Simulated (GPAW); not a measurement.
Crystal: NbC (Niobocarbide).

```xyz
2
Lattice="0.0000 2.2346 2.2346 2.2346 0.0000 2.2346 2.2346 2.2346 0.0000" Properties=species:S:1:pos:R:3 pbc="T T T"
Nb    0.0000    0.0000    0.0000
C     2.2346    2.2346    2.2346
```

Base run:

```yaml
Program: GPAW 26.7.0
Functional: revPBE
Potentials_or_basis: the program's PAW data sets (release 1.2.1) made for this functional
Cutoff: 800 eV
Basis: pw
k_mesh: 10 × 10 × 10
Occupations: fermi-dirac, width 0.05 eV
Spin: no spin polarisation
```

Its results: pressure 4.8 GPa.

Question: The run is repeated on the same cell with these changes: functional from revPBE to PBEsol; potentials or basis from the program's PAW data sets (release 1.2.1) made for this functional to PAW data sets generated in the run's folder for this functional. What comes out?

Answer: Pressure -5.7 GPa.

Wall times with 2 atoms in the input: revPBE band structure, 49 s; PBEsol band structure, 53 s. They ran on one thread of Arm Neoverse V1. The times give a sense of scale, and aren't a controlled comparison. The hosts were shared with other jobs.
